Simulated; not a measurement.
Crystal: CuO.

```
Cu O
1.0
     2.34185   -1.71130    0.00000
    -1.49182   -1.71130   -5.05787
     2.34185    5.13390    0.00000
Cu O
4 4
Direct
  0.32133 0.95658 0.29054
  0.67867 0.04342 0.70946
  0.32256 0.52186 0.68365
  0.67744 0.47814 0.31635
  0.41767 0.70732 0.00990
  0.41393 0.79268 0.65850
  0.22494 0.34817 0.07342
  0.94346 0.15183 0.25818
```

The cell isn't the ideal one: a zone-boundary wave of random shape, sigma 0.4 Å.

| Item | Value |
| --- | --- |
| Program | unnamed code |
| Task | relaxation of cell and atoms |
| Functional | PBEsol |
| Potentials or basis | built-in PAW |
| Cutoff | 420 eV (not typed: the program's choice for these potentials) |
| k mesh | 9 × 5 × 5 |
| Occupations | fermi-dirac, width 0.05 eV |
| Spin | no spin polarisation |

At the start: volume 10.13 Å³/atom.

Question: How do energy, volume and symmetry change on relaxing?

Answer: It ends after 38 steps and the volume is 10.45 Å³/atom (+3.1 %); space group C2/m (No. 12, to 0.05 Å).

The path:
```
step  energy change (eV)  largest force (eV/Å)  volume (Å³)
   1              0.0000               15.6175        81.08
   2             -3.1078                7.9716        86.05
   3             -5.8273                2.1334        87.81
   4             -7.0732                1.5276        88.15
   5             -7.9009                1.5894        88.30
   6             -8.7224                1.4817        87.47
   7             -9.4420                1.2816        86.04
   8            -10.1055                0.9675        81.41
   9            -10.1187                2.1302        78.87
  10            -10.3897                0.2604        81.74
  11            -10.4234                0.0423        81.61
  12            -10.4252                0.0241        81.61
  13            -10.4257                0.0103        81.70
  14            -10.4263                0.0160        81.65
  15            -10.4265                0.0071        81.67
  16            -10.4267                0.0041        81.66
  17            -10.4267                0.0060        81.66
  18            -10.4267                0.0018        81.66
  19            -10.4653                0.0078        81.66
  20            -10.4923                0.0958        82.33
  21            -10.4946                0.0758        83.06
  22            -10.4983                0.0188        82.68
  23            -10.4982                0.0082        82.77
  24            -10.5308                0.0109        82.77
  25            -10.5439                0.0279        83.05
  26            -10.5469                0.0338        83.40
  27            -10.5475                0.0119        83.37
  28            -10.5477                0.0008        83.35
  29            -10.5585                0.0012        83.35
  30            -10.5622                0.0032        83.48
  31            -10.5616                0.0433        83.63
  32            -10.5623                0.0004        83.53
  33            -10.5651                0.0007        83.53
  34            -10.5658                0.0021        83.56
  35            -10.5658                0.0014        83.57
  36            -10.5663                0.0014        83.57
  37            -10.5665                0.0037        83.56
  38            -10.5665                0.0036        83.56
```

Final structure:
```cif
data_structure
_symmetry_space_group_name_H-M 'P 1'
_symmetry_Int_Tables_number 1
_cell_length_a 2.9589
_cell_length_b 5.9170
_cell_length_c 6.1116
_cell_angle_alpha 112.848
_cell_angle_beta 118.749
_cell_angle_gamma 91.159
_cell_volume 83.56
loop_
_atom_site_label
_atom_site_type_symbol
_atom_site_fract_x
_atom_site_fract_y
_atom_site_fract_z
_atom_site_occupancy
Cu1 Cu 0.24998 0.99998 0.24999 1
Cu2 Cu 0.75002 0.00002 0.75001 1
Cu3 Cu 0.25001 0.50000 0.75001 1
Cu4 Cu 0.74998 0.50000 0.24999 1
O1 O 0.63592 0.76347 0.13176 1
O2 O 0.43002 0.66985 0.58453 1
O3 O 0.07002 0.33018 0.91549 1
O4 O 0.86405 0.23650 0.36823 1
```

Caveat: the plane-wave basis is chosen anew once the cell has moved, so the energies of steps on either side of that aren't comparable; the pressure holds a Pulay correction of +0.7 GPa for the finite cutoff; the run has no spin polarisation; the PAW data sets come from PBE, with cores solved anew for the run's functional, which leaves a small shift of forces and pressure.

The PBEsol cell relaxation behind this (8 atoms in its input) took 13 min on 4 threads of Arm Neoverse V1, with a peak memory of 0.69 GiB. Launch command: `dft run input.yaml --threads 4 --pin off --max-ram 11264MiB --backend cpu --events-out ev --progress --plain --runs-dir out`. The host was shared, so the time is rough. The program was a development build.
